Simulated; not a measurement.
**Cu3Pt under changes of volume**

One of the cells (12.766 Å³/atom); the others are scaled copies at fixed shape and fractional positions:

```xyz
4
Lattice="3.7100 0.0000 0.0000 0.0000 3.7100 0.0000 0.0000 0.0000 3.7100" Properties=species:S:1:pos:R:3 pbc="T T T"
Pt    0.0000    0.0000    0.0000
Cu    1.8550    1.8550    0.0000
Cu    1.8550    0.0000    1.8550
Cu    0.0000    1.8550    1.8550
```

| Quantity | Value |
| --- | --- |
| Program | unnamed code |
| Functional | PBEsol |
| Potentials or basis | built-in PAW |
| Cutoff | 420 eV (not typed: the program's choice for these potentials) |
| k mesh | 7 × 7 × 7 |
| Occupations | fermi-dirac, width 0.05 eV |
| Spin | no spin polarisation |

```csv
volume (Å³/atom),energy over the lowest point (meV/atom),pressure (GPa)
12.000,?,?
12.256,0.00,1.4
12.511,0.94,-2.6
12.766,7.90,-6.1
13.022,20.17,-9.2
13.277,37.09,-12.0
13.532,58.11,-14.4
```

Q: What does the run at 12.000 Å³/atom give?

A: Energy over the lowest point 5.88 meV/atom; pressure 6.0 GPa.

Worked out: A Birch-Murnaghan fit of order 3 (a polynomial in V^(-2/3)) to the other rows has its minimum at 12.34 Å³/atom with B0 = V·E''(V) = 198 GPa and B' = 5.1. It gives 5.88 meV/atom at 12.000 Å³/atom, against the run's 5.88, and -dE/dV = 6.0 GPa, against 6.0.

Energies are extrapolated to zero smearing.

Caveats: the PAW data sets come from PBE, with cores solved anew for the run's functional, which leaves a small shift of forces and pressure.

Timing: 7 timed runs behind this (PBEsol single point; inputs of 4 atoms) took 3 to 5.8 s of wall time each (median 4.3 s), on one thread of Intel Xeon at 2.3 GHz. Launch command: `dft run input.yaml --threads 1 --pin off --max-ram 3584MiB --backend cpu --events-out ev --progress --plain --runs-dir out`. The hosts were shared, and the program was a development build.
